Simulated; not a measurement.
This script for a convergence test of the plane-wave cutoff of Ta, space group Fm-3m with the DFT code, driven from Python holds a mistake.

Script `ecut.py`:
```python
"""Convergence of Ta with the plane-wave cutoff."""

import dft as az
import numpy as np
from tabulate import tabulate

vectors = np.array([
    [0.0, 2.11, 2.11],
    [2.11, 0.0, 2.11],
    [2.11, 2.11, 0.0],
])
ta = az.Lattice(vectors).atom("Ta", (0.0, 0.0, 0.0))

base = (
    ta.calculation()
    .functional("r2scan")
    .kpoints(12)
    .occupations("cold", width=0.05)
    .scf(tolerance=1e-07)
    .forces()
    .stress()
)

rows = []
for value in [250, 325, 400, 475, 550, 625]:
    r = base.basis(value).run(threads=1, pin="off").report
    rows.append((value, r["free_energy_ev"] / len(r["lattice"]["sites"]), r["n_iterations"], sum(r["stress_gpa"][i][i] for i in range(3)) / 3, max(abs(f) for row in r["forces_ev_ang"] for f in row), r["n_pw"]))

print(tabulate(rows, headers=["cutoff (eV)", "F/atom (eV)", "iterations", "P (GPa)", "max component (eV/A)", "plane waves"], floatfmt=".4f", tablefmt="plain"))

# differences from the last row
for row in rows[:-1]:
    shift = 1000 * (row[1] - rows[-1][1])
    print(f"{row[0]}: {shift:+.2f} meV/atom" + ("  (within 5 meV)" if abs(shift) < 5 else ""))
```

Running `python ecut.py` prints:
```text
Traceback (most recent call last):
  File "ecut.py", line 12, in <module>
    ta = az.Lattice(vectors).atom("Ta", (0.0, 0.0, 0.0))
         ~~~~~~~~~~^^^^^^^^^
TypeError: Lattice.__init__() takes 1 positional argument but 2 were given
```

What is wrong, and how is it mended?

The fault: a lattice is made by Lattice.of, not by the class itself. Mended:

```diff
--- before
+++ after
@@ -11,3 +11,3 @@
 ])
-ta = az.Lattice(vectors).atom("Ta", (0.0, 0.0, 0.0))
+ta = az.Lattice.of(vectors).atom("Ta", (0.0, 0.0, 0.0))
```

After the fix:

`python ecut.py` gives:
```text
DeckWarning: basis.ecutwfc = 250 eV is below the records' recommended 500 eV, and the density's cutoff is lower with it unless basis.ecutrho_ratio is high enough to keep the records' density cutoff: compare with a run at a higher cutoff
DeckWarning: output.stress: scf.convergence.dr2_threshold = 1e-7 eV (the SCF's general default) is looser than the 1e-10 eV advised for a printed stress (1e-10 eV for each atom of the cell: 1). What an SCF threshold leaves in a stress goes as its square root, [...]
DeckWarning: basis.ecutwfc = 325 eV is below the records' recommended 500 eV, and the density's cutoff is lower with it unless basis.ecutrho_ratio is high enough to keep the records' density cutoff: compare with a run at a higher cutoff
DeckWarning: basis.ecutwfc = 400 eV is below the records' recommended 500 eV, and the density's cutoff is lower with it unless basis.ecutrho_ratio is high enough to keep the records' density cutoff: compare with a run at a higher cutoff
DeckWarning: basis.ecutwfc = 475 eV is below the records' recommended 500 eV, and the density's cutoff is lower with it unless basis.ecutrho_ratio is high enough to keep the records' density cutoff: compare with a run at a higher cutoff
  cutoff (eV)    F/atom (eV)    iterations    P (GPa)    max component (eV/A)    plane waves
          250     -9943.9559             6    -1.8796                  0.0000            169
          325     -9944.0633             6    -1.8825                  0.0000            259
          400     -9944.0720             6    -1.8700                  0.0000            331
          475     -9944.0750             6    -1.8478                  0.0000            459
          550     -9944.0766             6    -1.8369                  0.0000            537
          625     -9944.0779             6    -1.8398                  0.0000            645
250: +121.93 meV/atom
325: +14.59 meV/atom
400: +5.90 meV/atom
475: +2.87 meV/atom  (within 5 meV)
550: +1.32 meV/atom  (within 5 meV)
```
(Warnings from the package without file and line, shortened.)

What to keep in mind:
- For a metal this k-point mesh is coarse: on a finer one energies can move by several to tens of meV an atom and pressures by half a GPa or more, differences at one mesh by less.
- Forces vanish by symmetry here and test nothing.
- Pressure is positive in compression.
- Spin-orbit coupling, which matters for elements this heavy, is left out.
- This isn't the structure that Ta takes at ambient conditions.
- Shifts are counted from the last row, which is itself no proven limit.
- Wall time of the script: 12 s on 1 thread of Arm Neoverse V1, with other jobs on the host, peak memory 0.44 GiB.
